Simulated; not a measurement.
## Structures of Ca2InN: which is lowest?

Plane-wave DFT with scalar-relativistic PAW potentials, cutoff 420 eV, Γ-centred meshes chosen by cell and gap, Gaussian smearing with energies taken to zero width. Every cell was relaxed (cell and atoms) in a run of its own, within the symmetry of its start. Functional: PBE.

Relaxed structures (starts from databases or built by putting these elements on another compound's sites):
A. I-42d, 8 atoms in the computed cell, a = 7.065 Å, c = 8.701 Å; sites (symmetry × multiplicity) Ca .2. × 8, In -4.. × 4, N -4.. × 4; start: built
B. Cmcm, 8 atoms in the computed cell, a = 3.501 Å, b = 20.433 Å, c = 5.010 Å; sites (symmetry × multiplicity) Ca m2m × 4 + m2m × 4, In m2m × 4, N m2m × 4; start: database

Rank them by energy. Could pressure change the order?

```tsv
structure	group	E − E(lowest) (meV/atom)	V (Å³/atom)	gap on mesh (eV)
B	Cmcm	0.0	22.40	0.00
A	I-42d	324	27.14	0.00
```

B is lowest, 324 meV/atom under A. The lowest is also the densest of these, so pressure wouldn't bring one of the others in at first order. Other structures may lie lower than all of these, and vibrations aren't counted.

Spin polarisation was left out, and a magnetic state may lie lower.

Timing: of two timed runs behind this (PBE cell relaxation; inputs of 8 atoms), the shorter took 1.7 min of wall time and the longer 10 min, on one thread of Arm Neoverse V1 or Intel Xeon 6975P-C (Granite Rapids). The hosts were shared, and the program was a development build.
